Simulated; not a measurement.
The system is MnIr.

```
CELL_PARAMETERS angstrom
1.32460 0.76476 4.23986
-1.32460 0.76476 4.23986
0.00000 -1.52951 4.23986
ATOMIC_POSITIONS crystal
Ir 0.00000 0.00000 0.00000
Mn 0.50000 0.50000 0.50000
```

The cell comes from a database or a generator and needn't be the stable form of this composition.

Base run:

```yaml
Program: an electronic-structure code
Functional: r2SCAN
Potentials_or_basis: all-electron LAPW, scalar-relativistic
Cutoff: 300 eV
Density_cutoff: 1202 eV
Basis_error_allowed: 0.001 eV/atom
k_mesh: 12 × 12 × 12
Occupations: fermi-dirac, width 0.05 eV
Spin: collinear spin, ferromagnetic start
Starting_moments: "[0.6, 4.0] μB"
```

Its results: pressure 22.8 GPa; net moment 3.32 μB per cell; site moments Ir -0.01; Mn +3.34 μB.

Q: After a change of settings the same cell gave: pressure 23.6 GPa; net moment 3.65 μB per cell; site moments Ir +0.01; Mn +3.59 μB. Which change was it?
A. functional from r2SCAN to PBEsol; hubbard terms from none to Ir d U = 2 eV, Mn d U = 2 eV
B. functional from r2SCAN to PBEsol; k mesh from 12 × 12 × 12 to 9 × 9 × 9
C. functional from r2SCAN to PBEsol; hubbard terms from none to Ir d U = 6 eV, Mn d U = 6 eV
D. functional from r2SCAN to LDA

A: A.

Caveats: the magnetic state may not be the lowest (some runs); U is the effective U less J, on atomic orbitals that reach past the spheres (some runs); the U is typed as a test and isn't derived for this compound (some runs).

Not every run made on this cell is shown here.

Run times: 7 timed runs behind this (inputs of 2 atoms) needed 49 s to 15 min of wall time each (median 2.2 min), on 2 threads of AMD EPYC 7R13 (Zen 3) or Arm Neoverse V1. For example: PBEsol band structure (2 runs), 49 to 95 s each; LDA band structure, 92 s; r2SCAN band structure, 2.2 min. This isn't a like-for-like benchmark. The hosts were shared, and the program was a development build.
